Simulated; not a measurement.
Perturbing Th3P4

Base: a structure deposited in the COD whose atoms were relaxed with r2SCAN, the cell held.

```
Th P
1.0
    -4.30850    4.30850    4.30850
     4.30850   -4.30850    4.30850
     4.30850    4.30850   -4.30850
Th P
6 8
Direct
  0.25000 0.62500 0.37500
  0.37500 0.25000 0.62500
  0.75000 0.87500 0.12500
  0.12500 0.75000 0.87500
  0.62500 0.37500 0.25000
  0.87500 0.12500 0.75000
  0.15657 0.15657 0.15657
  0.84343 0.50000 0.00000
  0.50000 0.00000 0.34343
  0.00000 0.84343 0.50000
  0.34343 0.50000 0.00000
  0.65657 0.65657 0.65657
  0.00000 0.34343 0.50000
  0.50000 0.00000 0.84343
```

Atom numbers follow the list; atoms alike are taken as one site, whose name carries the number of the first.

Level of theory: DFT, r2SCAN, plane waves and PAW, scalar-relativistic, 500 eV cutoff, Γ-centred 5×5×5 k-points, Fermi–Dirac smearing 0.02 eV.

(1) Variant: z compressed by 3 %, ions at fixed fractional positions. What happens to the gradients (10²¹ V/m²)?

Results:

(1) 

| site | atoms | V_zz base | η base | V_zz variant | η variant |
| --- | --- | --- | --- | --- | --- |
| Th1 | 1, 2, 3, 4 | 2.42 | 0.00 | -8.53 | 0.41 |
| Th5 | 5, 6 | 2.42 | 0.00 | -5.81 | 0.00 |
| P | 7, 8, 9, 10, 11, … | -0.48 | 0.00 | -0.98 | 0.59 |

The largest change of V_zz along a kept axis is on Th5, from 2.42 to -5.81. Where |V_zz| stays above 0.1 and the axes keep their order, η moves most on P, from 0.00 to 0.59. V_zz changes sign on Th5 (same axis). On Th1 the largest principal value lies along another axis in the second run, so the two V_zz can't be compared directly. The number of symmetry-distinct sites goes from 2 to 3.

Spin–orbit coupling is left out, which shifts gradients on Th by tens of per cent.
For the base: With a gap of 0.5 eV on this mesh, small gradients can still move by 0.1 × 10²¹ V/m² or more as the k-mesh gets denser.
For the variant: With a gap of 0.3 eV on this mesh, small gradients can still move by 0.1 × 10²¹ V/m² or more as the k-mesh gets denser. At this changed cell the r2SCAN pressure is 6 GPa.

Of two timed runs behind this (inputs of 14 atoms), the shorter took 2.9 min of wall time and the longer 4.2 min, on one thread of Arm Neoverse V1. Launch command: `dft run input.yaml --threads 1 --pin off --max-ram 3072MiB --backend cpu --events-out ev --progress --plain --runs-dir out`. The hosts were shared with other jobs. The program was a development build.
